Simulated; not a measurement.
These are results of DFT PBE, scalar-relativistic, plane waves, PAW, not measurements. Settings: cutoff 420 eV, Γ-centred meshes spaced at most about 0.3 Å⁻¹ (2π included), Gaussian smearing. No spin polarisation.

Temperature and zero-point effects are left out.

Task: Which of these relaxed structures of P3Ir is the lowest in energy?
A.

Space group R-3:H (No. 148). a = 6.592 Å, b = 6.592 Å, c = 12.497 Å, α = 90.00°, β = 90.00°, γ = 120.00°
```json
{"atom": "P", "site": "18f", "symmetry": "1", "x": "0.0278", "y": "0.4564", "z": "0.1094"}
{"atom": "Ir", "site": "6c", "symmetry": "3.", "x": "0.3333", "y": "0.6667", "z": "0.9851"}
```

B.

Space group Im-3 (No. 204). a = 8.080 Å, b = 8.080 Å, c = 8.080 Å, α = 90.00°, β = 90.00°, γ = 90.00°
```tsv
atom	site	symmetry	x	y	z
P	24g	m..	0.6455	0.0000	0.1397
Ir	8c	.-3.	0.7500	0.2500	0.2500
```

Result: B. The other, A, lies 0.46 eV/atom higher. Counting P atoms around Ir (those within 1.25 times the shortest such distance or 1.15 times the sum of covalent radii): B has Ir 6; A has Ir 6. B and A both hold P–P units of three or more atoms. Origin: A, invented; B, reached from a Materials Project cell.

Spin–orbit coupling, which can matter for Ir, is left out. Cells relaxed within their symmetry can be saddle points. Some candidate types were left out of the draw beforehand, so a known form may be missing.
